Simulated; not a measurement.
## ScF₃: two-dimensional strain map

Theory: DFT LDA, scalar-relativistic, plane waves, PAW. Settings: plane waves to 420 eV, k-mesh 6×6×6 (Γ-centred), Gaussian smearing 0.05 eV. No spin polarisation. Energies are free energies at this smearing, counted from the undisturbed cell; pressure is positive in compression.

Zero of the scan (as given, not relaxed at this level; it stands at -22.0 GPa, and it needn't be the usual structure):

```
CELL_PARAMETERS angstrom
2.83342 1.63587 2.33926
-2.83342 1.63587 2.33926
0.00000 -3.27175 2.33926
ATOMIC_POSITIONS crystal
Sc 0.00000 0.00000 0.00000
F 0.50000 0.27500 0.72500
F 0.72500 0.50000 0.27500
F 0.27500 0.72500 0.50000
```

The cell is strained by p along both x and y and by q along z, fractional coordinates fixed. Points are written (p, q). At -22 GPa the given cell is far from its own equilibrium, so these figures belong to a strongly strained crystal.

Energy above the undisturbed cell in meV/atom (a dash: not computed):

| p \ q | -0.080 | -0.040 | 0.000 | 0.040 | 0.080 |
| --- | --- | --- | --- | --- | --- |
| -0.080 | -428.0 | -412.1 | ? | -337.9 | -284.3 |
| -0.040 | -272.7 | -246.8 | -209.2 | -161.8 | -106.5 |
| 0.000 | -77.3 | ? | 0.0 | 50.4 | 106.7 |
| 0.040 | 139.7 | ? | 228.9 | 281.6 | 338.5 |
| 0.080 | 365.4 | 413.7 | 465.2 | ? | 577.0 |

Task: Fill in the withheld energies.

Result: (-0.080, 0.000): -381.1; (0.000, -0.040): -43.0; (0.040, -0.040): 181.3; (0.080, 0.040): 519.9.

Run times: 25 of the runs behind this (LDA single point; inputs of 4 atoms) needed 2.7 to 5.1 s of wall time each (median 3.7 s), on one thread of Arm Neoverse V2. Launch command: `dft run input.yaml --threads 1 --pin off --max-ram 2560MiB --backend cpu --events-out ev --progress --plain --runs-dir out`. The hosts were shared, and the program was a development build.
